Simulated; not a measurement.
The geometry is COD entry 3000256, unchecked; take it as a test cell. 

SrAl$_{4}$: DFT, PBE, all-electron PAW with datasets made for the crystal, scalar-relativistic.

```yaml
crystal:
  lattice:
    - [-2.24454, 2.24454, 5.6032]
    - [2.24454, -2.24454, 5.6032]
    - [2.24454, 2.24454, -5.6032]
  atoms:
    - { symbol: Sr, position: [0.0, 0.0, 0.0] }
    - { symbol: Al, position: [0.75, 0.25, 0.5] }
    - { symbol: Al, position: [0.25, 0.75, 0.5] }
    - { symbol: Al, position: [0.39572, 0.39572, 0.0] }
    - { symbol: Al, position: [0.60428, 0.60428, 0.0] }
kpoints:
  mp_grid: { grid: [7, 7, 9] }
  band_path:
    path:
      - [0.0, 0.0, 0.0]
      - [0.0, 0.0, 0.5]
      - [0.25, 0.25, 0.25]
      - [0.0, 0.5, 0.0]
      - [0.0, 0.0, 0.0]
      - [0.5, 0.5, -0.5]
      - [0.2901164467, 0.7098835533, -0.2901164467]
      - [-0.2901164467, 0.2901164467, 0.2901164467]
      - [0.0, 0.0, 0.0]
    npoints: 8
scf:
  occupations: { method: fermi_dirac, width: 0.03 }
hamiltonian:
  xc: pbe
  pseudopotentials: { kind: all_electron, datasets: crystal }
output:
  forces: true
  stress: true
  eigenvalues: true
  efg: { contact_densities: true }
```

Output:

```
Warning: crystal.symmetry: narrowed to the stabiliser of the k-point mesh — unitary ops 16 → 4; excluded 12 operations that carry a point of the 7×7×9 mesh (shift [0, 0, 0]) off the mesh (the run samples exactly the mesh kpoints.mp_grid names, as under crystal.symmetry.detect: false, and its converged state has the mesh's symmetry, not the crystal's; ε∞, the Born charges and the force constants of a linear response (`dielectric:` by the response, `phonons.method: dfpt`) are averaged over those of the crystal's operations that the state keeps within a tolerance, where `mesh_tensors`, `unaveraged_element` or `gamma_mean_max_change_ev_ang2` stands beside them; a row that `dielectric.field_direction` solves alone is averaged likewise, with nothing beside; a Γ-centred mesh of equal divisions is mapped onto itself by every operation and keeps the whole group, as does a half-shifted one under kpoints.further_shifts: images)
basis.fft_grid_basis auto: the FFT boxes are laid along the combinations [[1, 0, 1], [0, 1, 1], [0, 0, 1]] of the cell's own vectors, 4.489, 4.489 and 6.440 Å long. The dense box has 24×24×32 points. Along the cell's own vectors, as sized, it would have 32×32×32, 1.78 times as many. Of the 16 symmetry operations that the crystal satisfies within crystal.symmetry.tolerance (time reversal apart; of a slab, those that keep its plane) the dense box along the cell's own vectors carries 16, and the one as laid loses 12 of those. basis.fft_grid_basis: typed keeps the cell's own vectors: state it where this run's energies or levels are differenced outside the engine with another run's, or held beside a run that keeps those vectors.
hamiltonian.pseudopotentials.datasets: crystal makes datasets for this crystal and solves the spheres of its atoms anew in each pass: cutoff 220.0 eV, the density's 880.0 eV; for an error of 0.50 meV an atom under PBE, 2.5 meV for the cell; an energy difference from a run of another recipe may be off by several times the error for the cell, under r2SCAN by more, where some 0.1 meV an atom stays at smaller errors; Al in spheres of 1.164 Å, 3 of its electrons in bands; Sr in spheres of 1.376 Å, 10 of its electrons in bands
Sr: output.efg is read without spin–orbit coupling, which moves field gradients at and beside such atoms by some per cent and up to a factor of two; PAW files take it under magnetization.noncollinear and magnetization.spin_orbit
Engine: dft
Pseudopotentials: kind: all_electron
Pseudopotential: Sr, paw, valence charge 10, recommended cutoff 220 eV (normal), Koelling and Harmon's equation, gaussian nucleus
Pseudopotential: Al, paw, valence charge 3, recommended cutoff 220 eV (normal), Koelling and Harmon's equation, gaussian nucleus
Functional definition: PBE
  parameter kappa = 0.804
  parameter beta = 0.06672455060314922
  exchange = pbe_x(kappa = kappa, mu = beta*pi^2/3)
  correlation = pbe_c(beta = beta)
Crystal: 5 atoms, lattice volume = 112.915 Å³
Basis set: ecut = 220 eV, 849 PW (Γ), FFT grids on a1+a3, a2+a3, a3, exchange–correlation on 48×48×64 points (8 copies of the dense FFT grid, shifted against one another)
Bands: 16, of which v1, the nominal top of the filled ones, is band 11 counted from 1 (10 counted from 0)
Symmetry: 4 space group operations
k-points: 128 of 441
Non-local potential: Sr, projectors of the file, l = 0: 2, l = 1: 2, l = 2: 2
Non-local potential: Al, projectors of the file, l = 0: 1, l = 1: 1
PAW form: soft (Blöchl's): semilocal exchange-correlation on the pseudo side does not see the compensation charge
PAW one-centre angular grid: Sr, 110 points (default); XC on its mesh's 1893 points in the sphere
PAW one-centre angular grid: Al, 110 points (default); XC on its mesh's 1949 points in the sphere
Initial density: superposition of atomic densities (neutral atoms: chi_scale 0, normalization atom)
Initial wavefunctions: pseudopotential atomic-orbital guess
Functional: x = pbe(κ = 0.804, μ = 0.2195149727645171), c = pbe(β = 0.06672455060314922)
iter 1 solved again at ethr=3.42e-3 eV; its pass at ethr=1.00e-1 eV (dr2=7.52e-1 eV) is discarded
SCF iter   1: F=—  HF=-112950.201407 eV  |F-HF|=—  |Δ(HF+E_count)|=         —  Δρ=2.29e-2  dr2=7.81e-1  ethr=3.42e-3  ⟨swp⟩=3.8  Hψ=12825  notcnv=0
preconditioner: auto → Kerker (q_TF=auto, 2.077 Å⁻¹)  [metal: Δε(μ)=0.008 eV  Ē_g=5.724 eV  σ=0.030 eV  W_gap=0.07  n_scr=14 (ndim 8)  ℏωp=13.1 eV  f_vac=0.006  D(μ)=1.69/eV (n_scr^D=10)]
SCF iter   2: F=—  HF=-112950.071421 eV  |F-HF|=—  |Δ(HF+E_count)|=   1.30e-1  Δρ=1.43e-2  dr2=3.00e-1  ethr=3.42e-3  ⟨swp⟩=2.1  Hψ=4103  notcnv=0
iter 3 solved again at ethr=4.95e-5 eV; its pass at ethr=1.36e-3 eV (dr2=1.09e-2 eV) is discarded
SCF iter   3: F=—  HF=-112950.023247 eV  |F-HF|=—  |Δ(HF+E_count)|=   4.82e-2  Δρ=2.65e-3  dr2=1.07e-2  ethr=4.95e-5  ⟨swp⟩=2.9  Hψ=9802  notcnv=0  defer=51
SCF iter   4: F=—  HF=-112950.021996 eV  |F-HF|=—  |Δ(HF+E_count)|=   1.25e-3  Δρ=1.32e-3  dr2=2.67e-3  ethr=4.88e-5  ⟨swp⟩=3.1  Hψ=3975  notcnv=0  defer=34
SCF iter   5: F=—  HF=-112950.021705 eV  |F-HF|=—  |Δ(HF+E_count)|=   2.91e-4  Δρ=1.37e-4  dr2=2.79e-5  ethr=1.21e-5  ⟨swp⟩=3.1  Hψ=5229  notcnv=0  defer=11
SCF iter   6: F=—  HF=-112950.021710 eV  |F-HF|=—  |Δ(HF+E_count)|=   4.73e-6  Δρ=3.40e-5  dr2=2.06e-6  ethr=1.27e-7  ⟨swp⟩=3.4  Hψ=4250  notcnv=0  defer=6
SCF iter   7: F=—  HF=-112950.021710 eV  |F-HF|=—  |Δ(HF+E_count)|=   9.95e-8  Δρ=1.33e-5  dr2=3.37e-7  ethr=9.36e-9  ⟨swp⟩=3.1  Hψ=3804  notcnv=0  defer=6
SCF iter   8: F=-112950.021710 eV  HF=-112950.021710 eV  |F-HF|=5.18e-9  |Δ(HF+E_count)|=   3.94e-8  Δρ=2.64e-6  dr2=1.55e-8  ethr=1.53e-9  ⟨swp⟩=2.9  Hψ=3746  notcnv=0  defer=5
SCF 1 converged in 8 iterations: F = -112950.021712 eV  dr2 = 1.55e-8
  Residual-converged pass: ⟨swp⟩=4.3  Hψ=4996  notcnv=0  max |occ|·‖R‖ = 6.7e-6 eV (tolerance 6.7e-6 eV)  dr2=1.67e-8  dr2_onsite=1.82e-9  max |Δocc| = 4.0e-9
  greatest PAW one-centre occupation: 0.985 electrons in one spin orbital (limit 2), on the Sr atom at site 0 (counted from 0), in its partial waves of l = 0
NSCF: frozen V_eff on 65 k-points
SCF converged after 8 iterations
Free energy (F): -112950.021712 eV
Harris-Foulkes:  -112950.021712 eV  (|F-HF|=5.18e-9)
Internal energy: -112950.017116 eV  (E = F + TS)
E sigma→0 (E₀):  -112950.019414 eV
Entropy (-TS):   -0.004596 eV (-0.919 meV/atom)
Past the cutoff: the bands carry plane waves up to 1.75 times it, of which those up to 1.5 times it add -0.000072 eV an atom, each by itself; the spheres take 0.000043 eV an atom off the energy for waves past 1.75 times it
By the cutoff:   a pressure is off by up to 0.004 GPa (1.2 times the spheres' own share and the shells' term, over an atom's volume, and 0.004 GPa: a bound that held against runs at twice the plane waves)
Past the cutoffs: a stress includes 0.0007 GPa for waves and charges beyond them, in addition to the slope of what the spheres take
In the spheres:  the bands' charges fall short by 4.7e-6 e at most (sound up to 1e-3)
Fermi energy:    8.534117 eV
--- Per-component energies (eV) ---
  The terms above E_closure are by the made datasets' own strengths, without shells solved beside the bands.
--- Forces (eV/Å), atoms counted from 1 ---
  atom   1  Sr    -0.00000000    -0.00000000     0.00000000
  atom   2  Al     0.00468836    -0.00468836     0.00000000
  atom   3  Al    -0.00468836     0.00468836     0.00000000
  atom   4  Al    -0.00019128    -0.00019128    -2.46542074
  atom   5  Al     0.00019128     0.00019128     2.46542074
  max |Σ_I F_I| component: 4.44e-16 eV/Å
--- Stress (GPa, compression-positive) ---
       -1.559850       0.036714       0.033250
        0.036714      -1.559850       0.033250
        0.033250       0.033250       2.774689
  P = ⅓ Tr σ = -0.1150 GPa (-1.150 kbar)
--- PAW observables at the nuclei: V_zz in 10²¹ V/m², potentials from the cell's mean, atoms counted from 1 ---
  atom   1  Sr V_zz =    +1.580649   η = 0.0588   by run symmetry: allowed
            electrostatic potential = -5507.107656 V   contact ρ = 401137.104682 e/Å³
  atom   2  Al V_zz =    -1.671307   η = 0.0079   by run symmetry: allowed
            electrostatic potential = -1227.973708 V   contact ρ = 10093.133076 e/Å³
  atom   3  Al V_zz =    -1.671307   η = 0.0079   by run symmetry: allowed
            electrostatic potential = -1227.973708 V   contact ρ = 10093.133076 e/Å³
  atom   4  Al V_zz =    -1.723951   η = 0.0290   by run symmetry: allowed
            electrostatic potential = -1228.545973 V   contact ρ = 10092.344858 e/Å³
  atom   5  Al V_zz =    -1.723951   η = 0.0290   by run symmetry: allowed
            electrostatic potential = -1228.545973 V   contact ρ = 10092.344858 e/Å³
--- Band table (eV; the first three rows and the last of 128) ---
  k-point 0: bands = ["-27.0131", "-9.1112", "-9.0437", "-9.0423", "-0.6172", "3.7718", "4.0992", "6.4926", "6.4937", "7.1143", "8.1178", "8.6326", "8.6340", "9.2885"]
  k-point 1: bands = ["-27.0125", "-9.1086", "-9.0540", "-9.0526", "-0.4302", "3.8858", "4.0426", "5.3802", "6.3484", "7.3707", "7.7917", "8.5497", "9.6898", "9.8261"]
  k-point 2: bands = ["-27.0107", "-9.1024", "-9.0805", "-9.0751", "0.1049", "3.8901", "4.0326", "4.3396", "6.2298", "6.7037", "6.7614", "9.7336", "10.5506", "10.9910"]
  k-point 127: bands = ["-27.0126", "-9.1199", "-9.0586", "-9.0423", "0.2578", "1.3271", "5.1385", "6.4521", "7.2774", "7.6843", "8.7365", "9.1009", "9.7093", "10.2979"]
```

Run time: the run behind this (5 atoms in its input) took 12 s of wall time on 2 threads (processor not recorded). The program was a development build.
